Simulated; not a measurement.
This script makes an equation of state with a fit of YbSb, space group Fm-3m with the program through its Python package.

Script `eos.py`:
```python
"""Energy against volume for YbSb, with a fit."""

import warnings

import dft as az
import numpy as np
from scipy.optimize import curve_fit

VECTORS = np.array([
    [0.0, 3.04, 3.04],
    [3.04, 0.0, 3.04],
    [3.04, 3.04, 0.0],
])
SITES = [
    ("Yb", (0.5, 0.5, 0.5)),
    ("Sb", (0.0, 0.0, 0.0)),
]


def on_lattice(cell):
    crystal = az.Crystal(lattice=az.Lattice.of(cell))
    for symbol, position in SITES:
        crystal = crystal.atom(symbol, position)
    return crystal

def vinet(v, e0, v0, b0, b1):
    eta = (v / v0) ** (1 / 3)
    return e0 + 2 * b0 * v0 / (b1 - 1) ** 2 * (2 - (5 + 3 * b1 * (eta - 1) - 3 * eta) * np.exp(-1.5 * (b1 - 1) * (eta - 1)))


def main() -> None:
    warnings.simplefilter("ignore", az.DeckWarning)

    # scale the volume, keep shape and fractions
    volumes, energies = [], []
    for scale in np.linspace(0.92, 1.08, 7):
        cell = VECTORS * scale ** (1 / 3)
        base = (
            on_lattice(cell).calculation()
            .functional("PBEsol", dispersion="d3bjatm")
            .scf(max_iterations=60, lower_state_search="light")
            .mixing("broyden", ndim=4, beta=0.6)
            .basis(12 * az.Ha)
            .occupations("gaussian")
            .kpoints(8, 8, 8)  # the mesh must be finer for metals
        )
        r = base.run().report
        volumes.append(abs(np.linalg.det(cell)) / len(SITES))
        energies.append(r["free_energy_ev"] / len(SITES))
        print(f"V = {volumes[-1]:8.4f} A^3/atom  F = {energies[-1]:.5f} eV/atom")

    guess = (min(energies), volumes[int(np.argmin(energies))], 0.5, 4.5)
    (e0, v0, b0, b1), _ = curve_fit(vinet, np.array(volumes), np.array(energies), p0=guess, maxfev=20000)
    print(f"Vinet fit: V0 = {v0:.4f} A^3/atom, B0 = {160.21766 * b0:.1f} GPa, B1 = {b1:.2f}")
    print("largest residual", round(1000 * float(np.abs(vinet(np.array(volumes), e0, v0, b0, b1) - energies).max()), 3), "meV/atom")


if __name__ == "__main__":
    main()
```

From its runs, with one value withheld:

| V (Å³/atom) | F less the lowest row shown (meV/atom) |
| --- | --- |
| 25.847 | 13.50 |
| 26.596 | 2.87 |
| 27.345 | 0.00 |
| 28.094 | 4.21 |
| 28.844 | 14.29 |
| 29.593 | 29.86 |
| 30.342 | ? |

What is the missing energy at 30.342 Å³ an atom?

A third-order Birch-Murnaghan fit, E = E0 + (9 V0 B0 / 16) [(t - 1)³ B' + (t - 1)² (6 - 4t)] with t = (V0/V)^(2/3), through the 6 rows shown gives V0 = 27.259 Å³, B0 = 54.4 GPa, B' = 3.67 and E0 = 0.00 meV. At V = 30.342 Å³, t = 0.93106, and the fit extrapolates to 50.08 meV. The run gave 50.29 meV, a miss of 0.21 meV.

Reading the output:
- These settings explore the input space; cutoff and mesh may be short of convergence.
- The cutoff lies under the one recommended for these potentials.
- Semilocal functionals put the nearly full 4f shell of Yb too close to the Fermi level.
- Dispersion corrections can be off by several per cent in the lattices of metals, and by several GPa in the pressure at a fixed cell.
- For a metal this k-point mesh is coarse: on a finer one energies can move by several to tens of meV an atom and pressures by half a GPa or more, differences at one mesh by less.
- The structure is a deposited one; some such entries were measured under pressure or heat, so a shift against it needn't be the functional's error alone.
- The script silences the warnings on its input, which a real study should read.
- Run time: 14 s on 1 thread of Arm Neoverse V2 (shared host), peak memory 0.42 GiB.
